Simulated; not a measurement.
Density of states of HfGeTe (P4/nmm, a = 3.735 Å, b = 3.735 Å, c = 10.175 Å, α = 90.00°, β = 90.00°, γ = 90.00°), in states per eV and primitive cell, averaged over bins of 0.4 eV. All numbers below come from an electronic-structure code, DFT r2SCAN, scalar-relativistic, plane waves, PAW.

Plane waves to 500 eV, a k mesh through Γ of 10×10×4 on the computed 6-atom cell and Gaussian smearing (0.10 eV); no spin polarisation.

The cell is relaxed at this level. The states (both spins) are summed by tetrahedra on a 15×15×6 mesh at the self-consistent density. Energies are bin centres; the table starts no lower than −8 eV and ends at 6 eV, or lower where the solved bands end.

It is a metal at this level.

```tsv
E − E_F (eV)	total	Hf 5d	Te 5p	Ge 4p	Hf 6s	Ge 4s
-7.85	0.53	0.08	0.00	0.13	0.01	0.30
-7.45	0.41	0.07	0.00	0.11	0.00	0.22
-7.05	0.35	0.06	0.00	0.10	0.00	0.18
-6.65	0.27	0.05	0.00	0.08	0.00	0.14
-6.25	0.26	0.05	0.01	0.08	0.00	0.12
-5.85	1.47	0.21	0.52	0.45	0.15	0.10
-5.45	3.90	0.58	1.54	0.98	0.44	0.17
-5.05	2.38	0.36	1.05	0.51	0.25	0.09
-4.65	2.58	0.45	1.40	0.43	0.11	0.11
-4.25	3.19	0.65	1.72	0.52	0.09	0.11
-3.85	3.39	0.71	1.84	0.57	0.08	0.09
-3.45	3.38	0.74	1.68	0.72	0.07	0.07
-3.05	4.32	0.97	1.87	1.17	0.09	0.08
-2.65	4.99	1.19	2.38	1.10	0.07	0.07
-2.25	4.76	1.37	2.10	1.03	0.05	0.06
-1.85	6.48	2.26	2.40	1.56	0.04	0.06
-1.45	5.70	2.09	2.04	1.35	0.01	0.05
-1.05	1.74	0.53	0.60	0.49	0.00	0.06
-0.65	1.30	0.60	0.20	0.36	0.01	0.08
-0.25	0.93	0.50	0.12	0.22	0.01	0.05
0.15	1.27	0.80	0.14	0.24	0.01	0.03
0.55	1.64	1.15	0.15	0.23	0.01	0.02
0.95	2.45	1.80	0.16	0.20	0.06	0.07
1.35	4.06	2.93	0.22	0.22	0.24	0.12
1.75	2.41	1.64	0.24	0.14	0.12	0.09
2.15	1.82	1.21	0.19	0.17	0.02	0.14
2.55	6.77	3.88	0.91	0.75	0.29	0.47
2.95	6.87	4.08	0.77	0.67	0.41	0.39
3.35	7.30	4.74	0.63	0.58	0.40	0.24
3.75	4.49	2.56	0.47	0.40	0.32	0.22
4.15	2.61	1.24	0.41	0.30	0.13	0.18
4.55	4.81	1.89	0.70	0.72	0.54	0.25
4.95	5.36	1.69	0.74	1.09	0.83	0.17
5.35	2.97	0.75	0.34	0.70	0.36	0.12
5.75	3.17	0.66	0.29	0.80	0.36	0.10
```

The columns after the total are the main Löwdin projections on the occupied valence shells of the potentials; 3 others are left out. The rest of the total lies in those, in shells that are empty in the free atom, which aren't projected, and between the atoms.

Spin-orbit coupling is left out, which matters for the bands of heavy elements. The cell holds layers, and r2SCAN describes their binding at middle range but leaves out its long-range dispersion part.

Cost: 1 run of about 4.8 core-minutes, on Arm Neoverse V2 (shared hosts).